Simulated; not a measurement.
# SnBr₂ (I4/mmm) at 2 levels of theory

One geometry, relaxed with PBE; plane waves with PAW potentials, scalar-relativistic. No spin polarisation. Gaps are the least over mesh and band path; pressure is positive in compression.

```
Sn Br
1.0
    -2.87052    2.87052    4.32891
     2.87052   -2.87052    4.32891
     2.87052    2.87052   -4.32891
Sn Br
1 2
Direct
  0.00000 0.00000 0.00000
  0.50000 0.00000 0.50000
  0.00000 0.50000 0.50000
```

```json
{"level": "PBE", "cutoff (eV)": "420", "k mesh": "10×10×10", "gap (eV)": "0.40", "pressure (GPa)": "0.0"}
```

What comes out on the same cell with LDA?

| level | cutoff (eV) | k mesh | gap (eV) | pressure (GPa) |
| --- | --- | --- | --- | --- |
| LDA | 420 | 10×10×10 | 0.34 | -1.8 |

The cell holds layers, chains or molecules and no dispersion correction was added, so their binding is poorly described.

Another cell of SnBr2 relaxed alike, in P-3m1, lies 251 meV/atom lower, so this cell isn't the stable form at this level.

It was reached by relaxing an invented guess, and it needn't be the stable form of this composition.

Wall time of the runs with 3 atoms in the input, where recorded: PBE cell relaxation (2 runs), 2.8 to 17 s each; PBE single point, 25 s; LDA single point, 25 s. They ran on one thread of AMD EPYC 9R45 (Zen 5). Each time covers all that its run computed. The hosts were shared, and the program was a development build.
